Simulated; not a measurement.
## WN (Fm-3m): electronic heat capacity and spin susceptibility from the density of states

All numbers below come from DFT PBE, scalar-relativistic, plane waves, PAW.

Settings: cutoff 420 eV, Γ-centred mesh 16×16×16 on the computed 2-atom cell, Gaussian smearing of 0.10 eV; no spin polarisation.

Relaxed cell: Fm-3m, a = 4.352 Å, b = 4.352 Å, c = 4.352 Å, α = 90.00°, β = 90.00°, γ = 90.00°, 2 atoms in the primitive cell. Whether it is the stable form of this composition wasn't checked.

The density of states at the Fermi level is 1.353 states/eV in the cell of 2 atoms (1 formula unit; both spins, tetrahedra on a 24×24×24 mesh).

**Question.** What Sommerfeld coefficient and Pauli susceptibility does this give?

**Answer.** Per formula unit N(E_F) = 1.353 states/eV. γ = (π²/3) k_B² N(E_F) N_A = 2.357 mJ/(mol K²) per state/eV, so γ = 3.2 mJ/(mol K²), a mole of formula units. χ_P = μ_B² N(E_F) N_A = 3.23×10⁻⁵ emu/mol per state/eV gives 4.4×10⁻⁵ emu/mol. This is the bare band result: a measured γ of the same phase is as a rule larger by a factor 1 + λ from phonons and spin fluctuations, the spin part of χ is larger by the Stoner factor, and a measured χ also holds orbital and core terms. N(E_F) at one energy is sensitive to the mesh where the density of states has sharp peaks.

Spin-orbit coupling is left out, which matters for the bands of heavy elements. Spin polarisation was left out, and a magnetic state may lie lower.

Cost: 1 run of about 0.39 core-minutes, on Arm Neoverse V1 (shared hosts).